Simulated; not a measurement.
Relaxation of Sn$_{2}$Pt

Theory: DFT PBEsol, scalar-relativistic, plane waves, PAW. Settings: 420 eV cutoff, 8×8×6 k-mesh, Gaussian smearing of 0.10 eV, no spin polarisation.

What was changed: uniaxial strain along a, with b, c and atoms relaxed: -4.5 %.

Spin–orbit coupling is left out, which can shift energies with elements as heavy as these.

Command:

```bash
dft run input.yaml --threads 1 --pin off --max-ram 2560MiB --backend cpu --events-out ev --progress --plain --runs-dir out
```

Input:

```yaml
crystal:
  lattice:
    - [3.0823470153, 3.0823470153, 0.0]
    - [-3.2638988683, 3.2638988683, 0.0]
    - [0.0, 0.0, 6.5277977367]
  atoms:
    - { symbol: Sn, position: [0.0, 0.5, 0.7535455208] }
    - { symbol: Sn, position: [0.5, 0.0, 0.7464544792] }
    - { symbol: Sn, position: [0.5, 0.0, 0.2535455208] }
    - { symbol: Sn, position: [0.0, 0.5, 0.2464544792] }
    - { symbol: Pt, position: [0.0, 0.0, 0.0] }
    - { symbol: Pt, position: [0.5, 0.5, 0.5] }
basis:
  ecutwfc: 420
kpoints:
  mp_grid: { grid: [8, 8, 6] }
hamiltonian:
  xc: pbesol
scf:
  occupations: { method: gaussian, width: 0.1 }
output:
  forces: true
  stress: true
  eigenvalues: true
relax:
  adjacent_minimum: "off"
  f_tol: 0.008
  max_steps: 40
  cell: { stress_tol: 0.015, fix: [a, angles] }
```

F is the free energy. Steps run on the plane waves of an earlier cell, but the last one, and at times one on the way, on a freshly chosen basis, so a repeated geometry can differ a little in energy. The held parts of the cell keep their stress, so P needn't end at zero.

At step 2 the energy rises: a step can overshoot before the optimiser corrects it.

Steps:

```
step F − F(1) (eV) largest force component (eV/Å) V (Å³/atom) P (GPa)
   1         0.0000                           0.110       21.891     2.82
   2         0.0188                           0.192       22.544    -0.58
   3        -0.0080                           0.017       22.159     1.32
   4        -0.0081                           0.001       22.137     1.45
   5        -0.0088                           0.001       22.137     1.45
```

Relaxed structure:

```yaml
crystal:
  lattice:
    - [3.08235, 3.08235, 0.00000]
    - [-3.28536, 3.28536, 0.00000]
    - [0.00000, 0.00000, 6.55795]
  atoms:
    - { symbol: Sn, position: [0.00000, 0.50000, 0.75567] }
    - { symbol: Sn, position: [0.50000, 0.00000, 0.74433] }
    - { symbol: Sn, position: [0.50000, 0.00000, 0.25567] }
    - { symbol: Sn, position: [0.00000, 0.50000, 0.24433] }
    - { symbol: Pt, position: [0.00000, 0.00000, 0.00000] }
    - { symbol: Pt, position: [0.50000, 0.50000, 0.50000] }
```

The structure is orthorhombic, space group Immm (No. 71). Conventional cell: a = 4.359 Å, b = 4.646 Å, c = 6.558 Å, α = 90.00°, β = 90.00°, γ = 90.00°. Around Sn (site symmetry mm2) lie 4 Pt at 2.75 to 2.82 Å. Around Pt (site symmetry mmm) lie 8 Sn at 2.75 to 2.82 Å.

The run converged. Time: 4.3 min on 1 thread of Arm Neoverse V1 (shared host), peak memory 0.75 GiB.